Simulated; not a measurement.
Computed with DFT r2SCAN, scalar-relativistic, plane waves, PAW. All cells share a 500 eV cutoff and Γ-centred k meshes spaced at most 0.3 Å⁻¹ (0.19 for metals, 2π included).

Temperature and zero-point effects are left out. Larger cells and other orderings weren't all tried, so the list isn't exhaustive. The k mesh leaves about 4 meV/atom of noise in metals. Spin–orbit coupling is left out. No run with spin kept a moment.

Question: Which is lower for NiBi, the NaTl (B32) or the nickel arsenide (Ni on Ni sites) structure, and by how much?

Answer: The nickel arsenide (Ni on Ni sites) structure, by 819 meV/atom. It takes 19.2 Å³/atom against 20.3.

Cost: 4 of the runs behind this (r2SCAN cell relaxation) needed 38 s to 9.1 min of wall time each, on 1 to 4 threads of Intel Xeon Platinum 8259CL (Skylake/Cascade Lake) or Intel Xeon Platinum 8488C (Sapphire Rapids), where recorded. Some shared hosts; development build.
